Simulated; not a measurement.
MgZrF₆ (Fm-3m) from a database structure, relaxed with r2SCAN in a plane-wave code: space group Fm-3m (No. 225), cubic; a = 7.979 Å in the conventional setting, 15.88 Å³ an atom. Around Mg lie 6 F at 1.98 Å; around Zr lie 6 F at 2.01 Å; around F lie 1 Mg at 1.98 Å and 1 Zr at 2.01 Å. The primitive cell holds 8 atoms in 127.01 Å³. Calculated for a static, non-magnetic cell.

Computed values: Without spin-orbit coupling PBE's valence top is a threefold level at Γ and the gap is 6.924 eV; with it the level splits into four states above two, Δ₀ = 0.033 eV apart. HSE06 (4×4×4) gives a least gap of 9.15 eV, direct. r2SCAN's ε∞ is 1.96.

Q: What is the density?

A: The cell holds 1 Mg, 1 Zr, 6 F: M = 1×24.305 + 1×91.224 + 6×18.998 = 229.52 u in V = 127.01 Å³. ρ = 1.66054 × M/V = 1.66054 × 229.52/127.01 = 3.001 g/cm³, for the static r2SCAN lattice.

Q: If the centre of gravity stays and the conduction band doesn't move, what gap follows with spin-orbit coupling?

A: The fourfold level rises by Δ₀/3 = 0.011 eV and the twofold one falls by 2Δ₀/3, so E_g ≈ 6.924 − 0.011 = 6.913 eV. The PBE+SOC run gives 6.882 eV, -0.032 eV from the estimate.

Q: At what wavelength does absorption set in by HSE06, excitons left aside?

A: λ = 1239.84 eV nm/E: 136 nm for the least gap. That lies in the ultraviolet, so by this gap the crystal is transparent to visible light.

Q: What refractive index and reflectivity at normal incidence follow, below the gap and above the phonons?

A: n = √1.96 = 1.400; R = ((n − 1)/(n + 1))² = (0.400/2.400)² = 2.8 % a face.

Only the levels marked +SOC include spin-orbit coupling.

The meshes of the hybrids are coarse, so their gaps aren't converged to the digits shown.

Timing: 6 timed runs behind this (inputs of 8 atoms) needed 3.9 to 60 s of wall time each (median 17 s), on 4 threads of Arm Neoverse V1. Among them: PBE band structure, 3.9 s; PBE relaxation, 8.6 s; r2SCAN relaxation, 16 s; HSE06 single point, 60 s. Launch command: `dft run input.yaml --threads 4 --pin off --max-ram 5529MiB --backend cpu --events-out ev --progress --plain --runs-dir out`. Each time covers all that its run computed. The hosts were shared, and the program was a development build.
